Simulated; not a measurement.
## TiZn: hydrostatic pressure series

Method: DFT PBE, scalar-relativistic, plane waves, PAW. (420 eV cutoff, 14×14×14 k-mesh, Gaussian smearing of 0.10 eV, no spin polarisation)

Starting point, cell and atoms relaxed:

```xyz
2
Lattice="3.1454 0.0000 0.0000 0.0000 3.1454 0.0000 0.0000 0.0000 3.1454" Properties=species:S:1:pos:R:3 pbc="T T T"
Ti    1.5727    1.5727    1.5727
Zn    0.0000    0.0000    0.0000
```

Cell and atoms are relaxed at each pressure within the symmetry of the start, at zero temperature, so transitions that lower the symmetry aren't seen. The k-mesh given is that at zero pressure and may differ at others. a, b and c are the lengths of the cell vectors above.

| P (GPa) | V (Å³/atom) | V/V0 | a (Å) | b (Å) | c (Å) |
| --- | --- | --- | --- | --- | --- |
| -1 | 15.69 | 1.009 | 3.154 | 3.154 | 3.154 |
| 0 | 15.56 | 1.000 | 3.145 | 3.145 | 3.145 |
| 1 | 15.43 | 0.992 | 3.137 | 3.137 | 3.137 |
| 4 | 15.05 | 0.967 | 3.111 | 3.111 | 3.111 |
| 12 | 14.26 | 0.917 | 3.055 | 3.055 | 3.055 |
| 25 | 13.31 | 0.855 | 2.986 | 2.986 | 2.986 |
| 50 | 12.08 | 0.776 | 2.891 | 2.891 | 2.891 |
| 90 | 10.84 | 0.696 | 2.788 | 2.788 | 2.788 |

(1) What bulk modulus and pressure derivative fit these points?

Results:

(1) A third-order Birch–Murnaghan fit gives B0 = 115 GPa and B0' = 4.2.

Cost: 8 of the runs behind this (inputs of 2 atoms) took 5.3 to 27 s of wall time each (median 8.8 s), on one thread of Arm Neoverse N1 (where recorded). For example: PBE cell relaxation, 27 s. Launch command of the longest: `dft run input.yaml --threads 1 --pin off --max-ram 1331MiB --backend cpu --events-out ev --progress --plain --runs-dir out`. Some hosts were shared, and the program was a development build.
